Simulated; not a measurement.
**Density of states of IrW**

```
Ir W
1.0
     4.45200    0.00000    0.00000
     0.00000    2.76000    0.00000
     0.00000    0.00000    4.81100
Ir W
2 2
Direct
  0.25000 0.50000 0.66700
  0.75000 0.50000 0.33300
  0.25000 0.00000 0.16700
  0.75000 0.00000 0.83300
```

The conventional cell has a = 4.452 Å, b = 2.760 Å, c = 4.811 Å, α = 90.00°, β = 90.00°, γ = 90.00°. Ir (atom 1) has 8 W at 2.74 to 2.77 Å and 4 Ir at 2.75 to 2.76 Å as nearest neighbours. W (atom 3) is surrounded by 8 Ir at 2.74 to 2.77 Å and 4 W at 2.75 to 2.76 Å.

The cell comes from COD entry 1523681, which wasn't checked; take it as a given geometry.

Spin–orbit coupling is left out, though it moves levels of the heavy atoms by tenths of an eV or more.

Theory: DFT, PBE, all-electron LAPW, scalar-relativistic.

Settings: a Γ-centred 8×13×8 k mesh, Fermi–Dirac smearing of 0.05 eV, basis error target 1 meV/atom, no spin polarisation.

States per eV and cell, averaged over 0.4 eV, from -9.8 to 6.0 eV, with energies (bin centres) from the Fermi level; empty bins are left out. The partial columns, the largest 5 alone, are projections on Löwdin-orthogonalised atomic shells (those that the program's projection atoms carry: the occupied ones and, for some elements, an empty d or f shell; other empty shells have no column), summed over atoms of an element. Weights on diffuse s and p shells depend on that basis and aren't pure angular character.

| E (eV) | total | Ir 5d | W 5d | W 6s | Ir 6s | W 5p |
| --- | --- | --- | --- | --- | --- | --- |
| -9.7 | 0.10 | 0.00 | 0.00 | 0.05 | 0.05 | 0.00 |
| -9.3 | 0.19 | 0.00 | 0.00 | 0.09 | 0.09 | 0.00 |
| -8.9 | 0.26 | 0.00 | 0.00 | 0.12 | 0.12 | 0.00 |
| -8.5 | 0.34 | 0.01 | 0.01 | 0.15 | 0.16 | 0.00 |
| -8.1 | 0.43 | 0.02 | 0.02 | 0.17 | 0.20 | 0.01 |
| -7.7 | 0.53 | 0.03 | 0.04 | 0.19 | 0.24 | 0.01 |
| -7.3 | 0.73 | 0.08 | 0.08 | 0.24 | 0.30 | 0.01 |
| -6.9 | 1.68 | 0.40 | 0.39 | 0.32 | 0.52 | 0.02 |
| -6.5 | 2.97 | 1.14 | 0.82 | 0.42 | 0.54 | 0.02 |
| -6.1 | 3.77 | 1.79 | 1.10 | 0.43 | 0.38 | 0.02 |
| -5.7 | 4.76 | 2.61 | 1.41 | 0.39 | 0.28 | 0.02 |
| -5.3 | 3.69 | 2.14 | 1.14 | 0.20 | 0.16 | 0.02 |
| -4.9 | 3.86 | 2.39 | 1.10 | 0.16 | 0.14 | 0.02 |
| -4.5 | 4.76 | 3.16 | 1.25 | 0.16 | 0.11 | 0.02 |
| -4.1 | 4.04 | 2.74 | 1.02 | 0.09 | 0.10 | 0.02 |
| -3.7 | 4.74 | 3.01 | 1.35 | 0.11 | 0.13 | 0.03 |
| -3.3 | 2.60 | 1.73 | 0.67 | 0.06 | 0.07 | 0.01 |
| -2.9 | 5.05 | 3.21 | 1.47 | 0.11 | 0.14 | 0.02 |
| -2.5 | 5.42 | 3.33 | 1.66 | 0.11 | 0.17 | 0.02 |
| -2.1 | 5.88 | 3.42 | 1.95 | 0.17 | 0.16 | 0.02 |
| -1.7 | 3.37 | 1.72 | 1.33 | 0.11 | 0.09 | 0.01 |
| -1.3 | 4.75 | 1.99 | 2.31 | 0.15 | 0.13 | 0.01 |
| -0.9 | 4.53 | 1.74 | 2.28 | 0.17 | 0.10 | 0.01 |
| -0.5 | 4.36 | 1.58 | 2.25 | 0.16 | 0.09 | 0.01 |
| -0.1 | 2.90 | 0.99 | 1.52 | 0.09 | 0.05 | 0.01 |
| 0.3 | 1.95 | 0.65 | 1.07 | 0.05 | 0.03 | 0.00 |
| 0.7 | 1.63 | 0.54 | 0.94 | 0.03 | 0.03 | 0.00 |
| 1.1 | 1.80 | 0.67 | 1.01 | 0.02 | 0.02 | 0.00 |
| 1.5 | 2.65 | 1.05 | 1.45 | 0.04 | 0.05 | 0.00 |
| 1.9 | 3.44 | 1.32 | 1.90 | 0.05 | 0.09 | 0.00 |
| 2.3 | 3.64 | 1.17 | 2.18 | 0.06 | 0.09 | 0.00 |
| 2.7 | 3.80 | 1.01 | 2.49 | 0.09 | 0.10 | 0.00 |
| 3.1 | 3.02 | 0.75 | 1.99 | 0.07 | 0.12 | 0.00 |
| 3.5 | 3.95 | 0.80 | 2.77 | 0.12 | 0.13 | 0.00 |
| 3.9 | 4.28 | 0.83 | 3.00 | 0.16 | 0.12 | 0.00 |
| 4.3 | 2.20 | 0.37 | 1.39 | 0.17 | 0.10 | 0.00 |
| 4.7 | 1.43 | 0.21 | 0.74 | 0.17 | 0.12 | 0.00 |
| 5.1 | 1.24 | 0.16 | 0.54 | 0.18 | 0.14 | 0.00 |
| 5.5 | 1.13 | 0.12 | 0.39 | 0.19 | 0.15 | 0.00 |
| 5.9 | 1.13 | 0.10 | 0.32 | 0.20 | 0.18 | 0.00 |

**Question.** Which of the resolved shells contributes most within 0.3 eV of the Fermi level?

**Answer.** W 5d, with 53 % of all states there; Ir 5d follows with 34 %.

**Question.** Where is the centre of the filled Ir 5d states between -14 eV and the top of the filled states?

**Answer.** -3.44 eV from the Fermi level.

The run behind this (4 atoms in its input) took 16 min of wall time on one thread (processor not recorded). The program was a development build.
